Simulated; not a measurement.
Space group I4/mmm (No. 139). a = 4.098 Å, b = 4.098 Å, c = 9.901 Å, α = 90.00°, β = 90.00°, γ = 90.00°
```
atom site symmetry x y z
   Y    2a     4/mmm  0.0000  0.0000  0.0000
  Si    4e       4mm  0.0000  0.0000  0.3830
  Pd    4d      -4m2  0.0000  0.5000  0.2500
```

Equation of state of this YSi₂Pd₂ structure (not necessarily the ground state), with shape and atoms relaxed at each volume where symmetry leaves them free. It has no gap at any of these volumes. Computed with DFT PBEsol, scalar-relativistic, plane waves, PAW.

Cutoff 420 eV; k points 12×12×12 on the computed 5-atom cell (Γ-centred); Gaussian smearing, width 0.10 eV; no spin polarisation.

| V (Å³/atom) | E − E(largest V) (meV/atom) | P (GPa) |
| --- | --- | --- |
| 15.631 | 5.81 | 10.08 |
| 16.130 | -16.78 | 4.63 |
| 16.628 | -23.87 | 0.02 |
| 17.127 | -17.68 | -3.93 |
| 17.626 | 0.00 | -7.30 |

Question: Fit a third-order Birch–Murnaghan equation to E(V).

Answer: V0 = 16.63 Å³/atom, B0 = 142 GPa, B0' = 4.0.

Wall-clock times with 5 atoms in the input, where recorded: PBEsol fixed-volume relaxation (4 runs), 90 to 96 s each; PBEsol cell relaxation, 2 min. They ran on one thread of Arm Neoverse V2. The times give a sense of scale, and aren't a controlled comparison. The hosts were shared, and the program was a development build.
